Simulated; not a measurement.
# Point defect: P on a S site in ZnS

These are results of DFT PBE, scalar-relativistic, plane waves, PAW, not measurements. Settings: 420 eV cutoff, 2×2×2 k-mesh, Gaussian smearing of 0.01 eV, collinear spin in charge 0 alone.

Host crystal, relaxed:

```xyz
2
Lattice="0.0000 2.7212 2.7212 2.7212 0.0000 2.7212 2.7212 2.7212 0.0000" Properties=species:S:1:pos:R:3 pbc="T T T"
Zn    0.0000    0.0000    0.0000
S     1.3606    1.3606    1.3606
```

Supercell of 16 atoms, rows in host cell vectors: 0 -2 2; 0 0 2; -2 0 2. Atoms relax at the host's cell, keeping the symmetry that the supercell leaves at the site. The cell is small, so energies carry finite-size errors of tenths of an eV. The host's Kohn–Sham gap is 2.02 eV. Atoms are taken from and returned to the elements' standard states. Charged cells are corrected for image charges with the computed static dielectric tensor (mean 9.4) and aligned with the host's potential at far atoms (alignment terms reach 0.22 eV; the program doubts the alignment in some charges, where it is up to 0.22 eV). No band-filling term is added, and the Fermi level counts from the host's valence band top.

Defect: P on a S site at (0.250, 0.250, 0.250) of the host cell.

**Question.** What is the formation energy of the neutral defect?

**Answer.** 2.16 eV.

**Question.** Does the neutral defect carry a moment, and how do its surroundings relax?

**Answer.** It changes the cell's moment by 0.25 μB (a fraction, from partly filled bands). The nearest neighbours before are 4 Zn at 2.36 Å; after relaxation the atoms near the site are 4 Zn at 2.33 Å; the largest move is 0.03 Å.

**Question.** Charges +1, 0, -1 were computed. Which is stable where in the gap?

**Answer.** Among the charges computed the stable one is 0 at the valence band top, changing to -1 at 0.84 eV. In charge +1 the extra carrier would gain by moving to a band edge of the host, so it isn't bound in the gap. In charge +1, 0 the cell has partly filled bands: a level of the defect may be part filled, the carrier may sit in the host's bands, or levels may cross between the k points, so transitions that involve it are doubtful. Levels between neighbouring charges: (+1/0) -0.01 eV, (0/-1) 0.84 eV.

Cost: 7 of the runs behind this (inputs of 2 to 32 atoms) needed 2.5 to 25 s of wall time each (median 15 s), on 1 to 10 threads of various Arm Neoverse and Intel Xeon processors (where recorded). Among them: PBE single point, 2.5 s on 4 threads; PBE relaxation (3 runs), 15 to 23 s each on 4 threads. Launch command of the longest: `dft run input.yaml --threads 10 --pin off --max-ram 40960MiB --backend cpu --events-out ev --progress --plain --runs-dir out`. The times give a sense of scale, and aren't a controlled comparison. Some machines were shared with other jobs. The program was a development build.
